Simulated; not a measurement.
All numbers below come from DFT PBE, scalar-relativistic, plane waves, PAW. Settings: cutoff 420 eV, Γ-centred meshes spaced at most about 0.3 Å⁻¹, and about 0.25 Å⁻¹ or finer for metals (2π included), Gaussian smearing. No spin polarisation.

All energies are static (0 K, no zero-point motion).

Question: Order these relaxed structures of SnSe2 by energy, lowest first, with the energy over the lowest of them.
A.

```
Sn Se
1.0
     5.26564    0.00000    0.00000
     0.00000    5.26564    0.00000
     0.00000    0.00000    6.26220
Sn Se
1 2
Direct
  0.00000 0.00000 0.00000
  0.00000 0.50000 0.00000
  0.50000 0.00000 0.00000
```

B.

```
Sn Se
1.0
     4.82288    0.00000    0.00000
    -2.41144    4.17673    0.00000
     0.00000    0.00000    3.73326
Sn Se
1 2
Direct
  0.00000 0.00000 0.00000
  0.33333 0.66667 0.50000
  0.66667 0.33333 0.50000
```

C.

```
Sn Se
1.0
     2.89193    0.00000    0.00000
     0.00000    2.89193    0.00000
     0.00000    0.00000    9.46956
Sn Se
1 2
Direct
  0.00000 0.00000 0.00000
  0.00000 0.00000 0.69443
  0.00000 0.00000 0.30557
```

Answer: C (0 meV/atom), B (86 meV/atom), A (297 meV/atom). Forms: C P4/mmm; B P6/mmm; A P4/mmm. Counting Se atoms around Sn (those within 1.25 times the shortest such distance or 1.15 times the sum of covalent radii; the shortest distance is added where it is long for a bond): C has Sn 2; B has Sn 12 from 3.4 Å; A has Sn 4. All come from invented guesses. The lowest form computed isn't among them: it has the cadmium iodide type, space group P-3m1 (No. 164), 30.2 Å³/atom, is reached from a cell as deposited in COD and lies 0.40 eV/atom below the best shown. Even the lowest of the cells shown lies +0.06 eV/atom against the elements.

No dispersion correction is applied, so the spacing and binding between layers, chains or molecules are poorly described (P4/mmm at 26.4 Å³/atom, P4/mmm at 57.9 Å³/atom), and this can change margins and order among such cells. Cells relaxed within their symmetry can be saddle points. Some candidate types were left out of the draw beforehand, so a known form may be missing.
